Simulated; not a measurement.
The system is CuPd.

```
Pd Cu
1.0
     1.35458    0.78207    4.21895
    -1.35458    0.78207    4.21895
     0.00000   -1.56413    4.21895
Pd Cu
1 1
Direct
  0.50000 0.50000 0.50000
  0.00000 0.00000 0.00000
```

The cell comes from a database or a generator and needn't be the stable form of this composition.

| Item | Value |
| --- | --- |
| Program | unnamed code |
| Task | single point |
| Functional | PBEsol |
| Potentials or basis | built-in PAW |
| Cutoff | 420 eV (not typed: the program's choice for these potentials) |
| k mesh | 11 × 11 × 11 |
| Occupations | fermi-dirac, width 0.05 eV |
| Spin | no spin polarisation |

On this cell: pressure -4.0 GPa; largest force under 0.003 eV/Å; band gap on the k mesh none (metal or under the smearing width).

The same run follows on a disturbed copy (atoms moved at random, drawn with an rms of 0.05 Å):

```
Pd Cu
1.0
     1.35458    0.78207    4.21895
    -1.35458    0.78207    4.21895
     0.00000   -1.56413    4.21895
Pd Cu
1 1
Direct
  0.48155 0.52129 0.49373
  0.01085 0.99249 0.99344
```

Q: What does the disturbed cell give?

A: The energy (extrapolated to zero smearing) moves by +3.0 meV/atom; pressure -3.9 GPa; largest force 0.153 eV/Å; band gap on the k mesh none (metal or under the smearing width).

Forces on the atoms (eV/Å):
```
Pd   0.153  0.002  0.008
Cu  -0.153 -0.002 -0.008
```

Stress tensor (GPa, compression positive):
```
-4.36  0.00  0.00
 0.00 -4.32 -0.19
 0.00 -0.19 -3.00
```

Caveats: the PAW data sets come from PBE, with cores solved anew for the run's functional, which leaves a small shift of forces and pressure.

Cost: of two timed runs behind this (PBEsol single point; inputs of 2 atoms), the shorter took 4.6 s of wall time and the longer 42 s, on one thread of Intel Xeon at 2.3 GHz. Launch command: `dft run input.yaml --threads 1 --pin off --max-ram 3584MiB --backend cpu --events-out ev --progress --plain --runs-dir out`. The hosts were shared, and the program was a development build.
